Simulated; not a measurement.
The system is La3In.

```
La In
1.0
     5.11000    0.00000    0.00000
     0.00000    5.11000    0.00000
     0.00000    0.00000    5.11000
La In
3 1
Direct
  0.50000 0.50000 0.00000
  0.50000 0.00000 0.50000
  0.00000 0.50000 0.50000
  0.00000 0.00000 0.00000
```

Base run:

* Program: an electronic-structure code
* Functional: r2SCAN
* Potentials or basis: all-electron LAPW, scalar-relativistic
* Cutoff: 121 eV
* Density cutoff: 486 eV
* Basis error allowed: 0.002 eV/atom
* k mesh: 5 × 5 × 5
* Occupations: fermi-dirac, width 0.05 eV
* Spin: no spin polarisation

Its results: pressure -0.7 GPa.

Task: The run is repeated on the same cell with these changes: functional from r2SCAN to LDA. What comes out?

Result: Pressure -4.6 GPa.

Not every run made on this cell is shown here.

Timing: of two timed runs behind this (inputs of 4 atoms), the shorter needed 4 s of wall time and the longer 5.4 s, on 4 threads of Intel Xeon 6975P-C (Granite Rapids). The hosts were shared, so the times are rough. The program was a development build.
